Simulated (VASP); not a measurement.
# Refit of a machine-learned force field: time step far too long

Each of these inputs has this fault, where another one for the same material works.

| Material | What happens |
|---|---|
| MgS, Fm-3m (no. 225) | spilling factor limit (0.9) was exceeded in ionic step 50; the run stopped itself |
| BN, F-43m (no. 216) | spilling factor limit (0.9) was exceeded in ionic step 50; the run stopped itself |
| CsPbBr₃, Pm-3m (no. 221) | spilling factor limit (0.9) was exceeded in ionic step 50; the run stopped itself |

The input for MgS that works:

INCAR.step1:
```
SYSTEM = MgS
  LCHARG = .FALSE.
  LWAVE = .FALSE.
  ML_LMLFF = .TRUE.
  ML_MODE = refit
  ML_MRB1 = 12
  ML_MRB2 = 8
  ML_NHYP = 4
  ML_RCUT2 = 5.0
  ML_WTOTEN = 1.0
```

INCAR.step2:
```
SYSTEM = MgS
  IBRION = 11
  ISIF = 2
  ISYM = 0
  LCHARG = .FALSE.
  LWAVE = .FALSE.
  ML_IERR = 1
  ML_LMLFF = .TRUE.
  ML_MODE = run
  ML_OUTPUT_MODE = 1
  NSW = 14
```

INCAR.step3:
```
SYSTEM = MgS
  IBRION = 0
  ISIF = 2
  ISYM = 0
  LANGEVIN_GAMMA = 10 10
  LCHARG = .FALSE.
  LWAVE = .FALSE.
  MDALGO = 3
  ML_IERR = 50
  ML_LMLFF = .TRUE.
  ML_MODE = run
  ML_OUTBLOCK = 10
  NBLOCK = 300
  NSW = 300
  POTIM = 2
  RANDOM_SEED = 640157 0 0
  TEBEG = 780
  TEEND = 780
```

KPOINTS:
```
k-points
0
Gamma
  1 1 1
```

POSCAR.step1:
```
MgS
1.0
   10.4066000000      0.0000000000      0.0000000000
    0.0000000000     10.4066000000      0.0000000000
    0.0000000000      0.0000000000     10.4066000000
S Mg
32 32
Direct
    0.7500000000      0.2500000000      0.2500000000
    0.0000000000      0.5000000000      0.2500000000
    0.0000000000      0.2500000000      0.5000000000
    0.2500000000      0.2500000000      0.2500000000
    0.5000000000      0.5000000000      0.2500000000
    0.7500000000      0.7500000000      0.2500000000
    0.0000000000      0.0000000000      0.2500000000
    0.5000000000      0.2500000000      0.5000000000
    0.7500000000      0.5000000000      0.5000000000
    0.0000000000      0.7500000000      0.5000000000
    0.7500000000      0.2500000000      0.7500000000
    0.0000000000      0.5000000000      0.7500000000
    0.0000000000      0.2500000000      0.0000000000
    0.2500000000      0.7500000000      0.2500000000
    0.5000000000      0.0000000000      0.2500000000
    0.2500000000      0.5000000000      0.5000000000
    0.5000000000      0.7500000000      0.5000000000
    0.7500000000      0.0000000000      0.5000000000
    0.2500000000      0.2500000000      0.7500000000
    0.5000000000      0.5000000000      0.7500000000
    0.7500000000      0.7500000000      0.7500000000
    0.0000000000      0.0000000000      0.7500000000
    0.5000000000      0.2500000000      0.0000000000
    0.7500000000      0.5000000000      0.0000000000
    0.0000000000      0.7500000000      0.0000000000
    0.2500000000      0.0000000000      0.5000000000
    0.2500000000      0.7500000000      0.7500000000
    0.5000000000      0.0000000000      0.7500000000
    0.2500000000      0.5000000000      0.0000000000
    0.5000000000      0.7500000000      0.0000000000
    0.7500000000      0.0000000000      0.0000000000
    0.2500000000      0.0000000000      0.0000000000
    0.5000000000      0.0000000000      0.0000000000
    0.7500000000      0.2500000000      0.0000000000
    0.7500000000      0.0000000000      0.2500000000
    0.0000000000      0.0000000000      0.0000000000
    0.2500000000      0.2500000000      0.0000000000
    0.5000000000      0.5000000000      0.0000000000
    0.7500000000      0.7500000000      0.0000000000
    0.2500000000      0.0000000000      0.2500000000
    0.5000000000      0.2500000000      0.2500000000
    0.7500000000      0.5000000000      0.2500000000
    0.5000000000      0.0000000000      0.5000000000
    0.7500000000      0.2500000000      0.5000000000
    0.7500000000      0.0000000000      0.7500000000
    0.0000000000      0.5000000000      0.0000000000
    0.2500000000      0.7500000000      0.0000000000
    0.0000000000      0.2500000000      0.2500000000
    0.2500000000      0.5000000000      0.2500000000
    0.5000000000      0.7500000000      0.2500000000
    0.0000000000      0.0000000000      0.5000000000
    0.2500000000      0.2500000000      0.5000000000
    0.5000000000      0.5000000000      0.5000000000
    0.7500000000      0.7500000000      0.5000000000
    0.2500000000      0.0000000000      0.7500000000
    0.5000000000      0.2500000000      0.7500000000
    0.7500000000      0.5000000000      0.7500000000
    0.0000000000      0.7500000000      0.2500000000
    0.0000000000      0.5000000000      0.5000000000
    0.2500000000      0.7500000000      0.5000000000
    0.0000000000      0.2500000000      0.7500000000
    0.2500000000      0.5000000000      0.7500000000
    0.5000000000      0.7500000000      0.7500000000
    0.0000000000      0.7500000000      0.7500000000
```

POSCAR.step2:
```
MgS
1.0
   10.470738000000      0.000000000000      0.000000000000
    0.000000000000     10.470738000000      0.000000000000
    0.000000000000      0.000000000000     10.470738000000
S Mg
32 32
Direct
    0.741211130000      0.229344460000      0.235463520000
    0.029853890000      0.487743900000      0.232656180000
    0.011434980000      0.222157720000      0.467638450000
    0.238525660000      0.239000330000      0.223182840000
    0.534546450000      0.484752180000      0.213451850000
    0.780263610000      0.742115000000      0.224697440000
    0.017484530000     -0.016460230000      0.215581580000
    0.503709760000      0.243824830000      0.446871900000
    0.773960520000      0.472659100000      0.467066820000
    0.020273050000      0.722736050000      0.477752350000
    0.752545650000      0.230711290000      0.741434580000
   -0.005188590000      0.467816660000      0.723305230000
    0.025482980000      0.218389120000     -0.042223240000
    0.285245730000      0.729520040000      0.243155770000
    0.517255910000     -0.022361980000      0.210204600000
    0.286653890000      0.492701330000      0.512638460000
    0.516892140000      0.723145800000      0.483317900000
    0.748634520000     -0.016295120000      0.477053330000
    0.275440900000      0.239826800000      0.734929570000
    0.500028620000      0.465604980000      0.724965930000
    0.749233250000      0.749961190000      0.751007300000
    0.025608820000     -0.001488680000      0.714825320000
    0.499610070000      0.238821860000     -0.017617690000
    0.808308780000      0.457491550000     -0.007144390000
    0.046518020000      0.748300760000     -0.043118510000
    0.255073020000     -0.016028530000      0.480740100000
    0.272641720000      0.727170450000      0.735178090000
    0.518644670000     -0.037453990000      0.714492490000
    0.254059930000      0.495012710000     -0.010782970000
    0.527433420000      0.719644150000     -0.029587650000
    0.782276650000     -0.011691960000     -0.029724290000
    0.276004600000      0.003862360000     -0.002755930000
    0.534519760000      0.003860800000     -0.037872880000
    0.779992250000      0.218132820000     -0.021692700000
    0.762172240000     -0.025245030000      0.233546570000
    0.051814040000     -0.013122820000     -0.033597240000
    0.261431610000      0.236811740000     -0.018586050000
    0.547716510000      0.482505670000     -0.012038400000
    0.784849030000      0.739519110000     -0.016394580000
    0.252313500000     -0.008444120000      0.238056720000
    0.497289150000      0.223442300000      0.211400390000
    0.778335810000      0.493702210000      0.226957980000
    0.522470980000     -0.025647010000      0.451852010000
    0.758201960000      0.217064210000      0.482285740000
    0.786837200000     -0.004419610000      0.735259770000
    0.017768180000      0.491065690000     -0.020358400000
    0.294116310000      0.729588050000      0.002170520000
    0.006131430000      0.238485630000      0.235686370000
    0.259995630000      0.484477800000      0.239134040000
    0.524675500000      0.728371880000      0.207060320000
   -0.022963350000     -0.032744030000      0.482601420000
    0.259346570000      0.274304640000      0.477896730000
    0.501970200000      0.491639390000      0.478961390000
    0.737011530000      0.710144310000      0.495566400000
    0.285376880000     -0.011335200000      0.714566380000
    0.504603460000      0.229839130000      0.724761020000
    0.732408440000      0.475602870000      0.716208550000
    0.031612930000      0.741753030000      0.235551980000
    0.022348920000      0.478879610000      0.485520780000
    0.269771960000      0.731171090000      0.498331320000
   -0.000638630000      0.230086260000      0.718298330000
    0.232181160000      0.476749880000      0.757281050000
    0.511835770000      0.722756780000      0.749393010000
   -0.011241950000      0.705779530000      0.726843760000
```

POSCAR.step3:
```
MgS
1.0
   20.941475920936      0.000000000000      0.000000000000
    0.000000000000     20.941475920936      0.000000000000
    0.000000000000      0.000000000000     20.941475920936
S Mg
256 256
Direct
    0.375000000000      0.125000000000      0.125000000000
    0.375000000000      0.125000000000      0.625000000000
    0.375000000000      0.625000000000      0.125000000000
    0.375000000000      0.625000000000      0.625000000000
    0.875000000000      0.125000000000      0.125000000000
    0.875000000000      0.125000000000      0.625000000000
    0.875000000000      0.625000000000      0.125000000000
    0.875000000000      0.625000000000      0.625000000000
    0.000000000000      0.250000000000      0.125000000000
    0.000000000000      0.250000000000      0.625000000000
    0.000000000000      0.750000000000      0.125000000000
    0.000000000000      0.750000000000      0.625000000000
    0.500000000000      0.250000000000      0.125000000000
    0.500000000000      0.250000000000      0.625000000000
    0.500000000000      0.750000000000      0.125000000000
    0.500000000000      0.750000000000      0.625000000000
    0.000000000000      0.125000000000      0.250000000000
    0.000000000000      0.125000000000      0.750000000000
    0.000000000000      0.625000000000      0.250000000000
    0.000000000000      0.625000000000      0.750000000000
    0.500000000000      0.125000000000      0.250000000000
    0.500000000000      0.125000000000      0.750000000000
    0.500000000000      0.625000000000      0.250000000000
    0.500000000000      0.625000000000      0.750000000000
    0.125000000000      0.125000000000      0.125000000000
    0.125000000000      0.125000000000      0.625000000000
    0.125000000000      0.625000000000      0.125000000000
    0.125000000000      0.625000000000      0.625000000000
    0.625000000000      0.125000000000      0.125000000000
    0.625000000000      0.125000000000      0.625000000000
    0.625000000000      0.625000000000      0.125000000000
    0.625000000000      0.625000000000      0.625000000000
    0.250000000000      0.250000000000      0.125000000000
    0.250000000000      0.250000000000      0.625000000000
    0.250000000000      0.750000000000      0.125000000000
    0.250000000000      0.750000000000      0.625000000000
    0.750000000000      0.250000000000      0.125000000000
    0.750000000000      0.250000000000      0.625000000000
    0.750000000000      0.750000000000      0.125000000000
    0.750000000000      0.750000000000      0.625000000000
    0.375000000000      0.375000000000      0.125000000000
    0.375000000000      0.375000000000      0.625000000000
    0.375000000000      0.875000000000      0.125000000000
    0.375000000000      0.875000000000      0.625000000000
    0.875000000000      0.375000000000      0.125000000000
    0.875000000000      0.375000000000      0.625000000000
    0.875000000000      0.875000000000      0.125000000000
    0.875000000000      0.875000000000      0.625000000000
    0.000000000000      0.000000000000      0.125000000000
    0.000000000000      0.000000000000      0.625000000000
    0.000000000000      0.500000000000      0.125000000000
    0.000000000000      0.500000000000      0.625000000000
    0.500000000000      0.000000000000      0.125000000000
    0.500000000000      0.000000000000      0.625000000000
    0.500000000000      0.500000000000      0.125000000000
    0.500000000000      0.500000000000      0.625000000000
    0.250000000000      0.125000000000      0.250000000000
    0.250000000000      0.125000000000      0.750000000000
    0.250000000000      0.625000000000      0.250000000000
    0.250000000000      0.625000000000      0.750000000000
    0.750000000000      0.125000000000      0.250000000000
[... 404 lines left out ...]
    0.000000000000      0.250000000000      0.750000000000
    0.000000000000      0.750000000000      0.250000000000
    0.000000000000      0.750000000000      0.750000000000
    0.500000000000      0.250000000000      0.250000000000
    0.500000000000      0.250000000000      0.750000000000
    0.500000000000      0.750000000000      0.250000000000
    0.500000000000      0.750000000000      0.750000000000
    0.125000000000      0.375000000000      0.250000000000
    0.125000000000      0.375000000000      0.750000000000
    0.125000000000      0.875000000000      0.250000000000
    0.125000000000      0.875000000000      0.750000000000
    0.625000000000      0.375000000000      0.250000000000
    0.625000000000      0.375000000000      0.750000000000
    0.625000000000      0.875000000000      0.250000000000
    0.625000000000      0.875000000000      0.750000000000
    0.000000000000      0.125000000000      0.375000000000
    0.000000000000      0.125000000000      0.875000000000
    0.000000000000      0.625000000000      0.375000000000
    0.000000000000      0.625000000000      0.875000000000
    0.500000000000      0.125000000000      0.375000000000
    0.500000000000      0.125000000000      0.875000000000
    0.500000000000      0.625000000000      0.375000000000
    0.500000000000      0.625000000000      0.875000000000
    0.125000000000      0.250000000000      0.375000000000
    0.125000000000      0.250000000000      0.875000000000
    0.125000000000      0.750000000000      0.375000000000
    0.125000000000      0.750000000000      0.875000000000
    0.625000000000      0.250000000000      0.375000000000
    0.625000000000      0.250000000000      0.875000000000
    0.625000000000      0.750000000000      0.375000000000
    0.625000000000      0.750000000000      0.875000000000
    0.250000000000      0.375000000000      0.375000000000
    0.250000000000      0.375000000000      0.875000000000
    0.250000000000      0.875000000000      0.375000000000
    0.250000000000      0.875000000000      0.875000000000
    0.750000000000      0.375000000000      0.375000000000
    0.750000000000      0.375000000000      0.875000000000
    0.750000000000      0.875000000000      0.375000000000
    0.750000000000      0.875000000000      0.875000000000
    0.000000000000      0.375000000000      0.375000000000
    0.000000000000      0.375000000000      0.875000000000
    0.000000000000      0.875000000000      0.375000000000
    0.000000000000      0.875000000000      0.875000000000
    0.500000000000      0.375000000000      0.375000000000
    0.500000000000      0.375000000000      0.875000000000
    0.500000000000      0.875000000000      0.375000000000
    0.500000000000      0.875000000000      0.875000000000
```

1 further input file isn't shown.

Commands (each step's output is kept before the next begins):
```
cat potpaw_PBE.64/S/POTCAR potpaw_PBE.64/Mg/POTCAR > POTCAR
cp ../ML_AB.train ML_AB
cp INCAR.step1 INCAR
cp POSCAR.step1 POSCAR
mpirun -np 8 vasp_gam > vasp.out
cp ML_FFN ML_FF
# POSCAR.test: 13 further structures after the one in POSCAR, taken evenly from XDATCAR of a force-field run
cp INCAR.step2 INCAR
cp POSCAR.step2 POSCAR
mpirun -np 8 vasp_gam < POSCAR.test > vasp.out
cp INCAR.step3 INCAR
cp POSCAR.step3 POSCAR
mpirun -np 8 vasp_gam > vasp.out
```

Changes against the working input:
```
(step 3)
- POTIM = 2
+ POTIM = 60
```

Time and hardware: 9 timed runs behind this (inputs of 40 to 64 atoms; 3 unconverged or failed) lasted 5.1 s to 23 min of wall time each (median 30 s), on 4 to 8 MPI ranks of various AMD EPYC and Intel Xeon processors. The hosts were shared with other jobs, which can slow a run.
